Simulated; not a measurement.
# AlAs: relaxation of cell and atoms with PBEsol+D3(BJ)

AlAs:

```
As Al
1.0
     0.00000    2.83040    2.83040
     2.83040    0.00000    2.83040
     2.83040    2.83040    0.00000
As Al
1 1
Direct
  0.75000 0.75000 0.75000
  0.00000 0.00000 0.00000
```

| Item | Value |
| --- | --- |
| Program | unnamed code |
| Task | relaxation of cell and atoms |
| Functional | PBEsol |
| Dispersion | D3(BJ) |
| Potentials or basis | built-in PAW |
| Cutoff | 420 eV (not typed: the program's choice for these potentials) |
| k mesh | 8 × 8 × 8 |
| Occupations | fermi-dirac, width 0.05 eV |
| Spin | no spin polarisation |

| Property | Result |
| --- | --- |
| Relaxed volume | 22.23 Å³/atom |
| Relaxed cell | a = 3.976 Å, b = 3.976 Å, c = 3.976 Å, α = 60.00°, β = 60.00°, γ = 60.00° |
| Space group after relaxing (to 0.05 Å) | F-43m (No. 216) |
| Energy gained by relaxing | 2.1 meV/atom |
| Ionic steps | 4 |
| Pressure after relaxing | 0.0 GPa |
| Band gap on the k mesh | 1.30 eV |

Step by step:
```tsv
step	energy change (eV)	largest force (eV/Å)	volume (Å³)
1	0.0000	0.0000	45.35
2	-0.0042	0.0000	44.57
3	-0.0043	0.0000	44.46
4	-0.0041	0.0000	44.46
```

Final structure:
```
As Al
1.0
     0.00000    2.81177    2.81177
     2.81177    0.00000    2.81177
     2.81177    2.81177    0.00000
As Al
1 1
Direct
  0.75000 0.75000 0.75000
  0.00000 0.00000 0.00000
```

Run time: 11 s on 2 threads of Intel(R) Xeon(R) Processor @ 2.50GHz (Skylake/Cascade Lake), on a shared host, peak memory 0.34 GiB.

Caveat: the plane-wave basis is chosen anew once the cell has moved, so the energies of steps on either side of that aren't comparable; the PAW data sets come from PBE, with cores solved anew for the run's functional, which leaves a small shift of forces and pressure. A k mesh can miss the band edges.
